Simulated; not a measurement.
# Tl2O: reading a single point

```
CELL_PARAMETERS angstrom
1.77430 3.07318 0.00000
-1.77430 3.07318 0.00000
0.00000 -2.04879 12.73030
ATOMIC_POSITIONS crystal
Tl 0.29000 0.29000 0.87000
Tl 0.71000 0.71000 0.13000
Tl 0.12300 0.12300 0.36900
Tl 0.87700 0.87700 0.63100
O 0.41700 0.41700 0.25100
O 0.58300 0.58300 0.74900
```

Method: r2SCAN, no spin polarisation; PAW, plane waves to 500 eV, 8×8×8 Γ-centred mesh, fermi-dirac occupations (width 0.0113 eV), atoms fixed.

Electronic structure: The gap is 0.77 eV, indirect (the least direct gap found is 0.89 eV). A semilocal functional usually gives too small a gap.
Charges: Bader charges in e: Tl +0.59, O -1.19. In the mean Tl gives up most and O takes most.
Formation energy: -0.66 eV an atom against the elements' usual phases (free molecules for gases, crystals otherwise, with no correction for O₂ or N₂), so it is bound against them; other compounds may still compete. Relaxing would lower it.
Band edges: Within 0.7 eV of the edges, the states project mainly on O p (51 %), Tl s (32 %) and Tl p (16 %) below the gap and on Tl p (72 %) above it.

Origin: a database entry at a rescaled volume. Caveats: no spin-orbit coupling, which can shift this gap by tenths of an eV.

The run behind this (6 atoms in its input) took 87 s (wall time) on one thread (processor not recorded). The program was a development build.
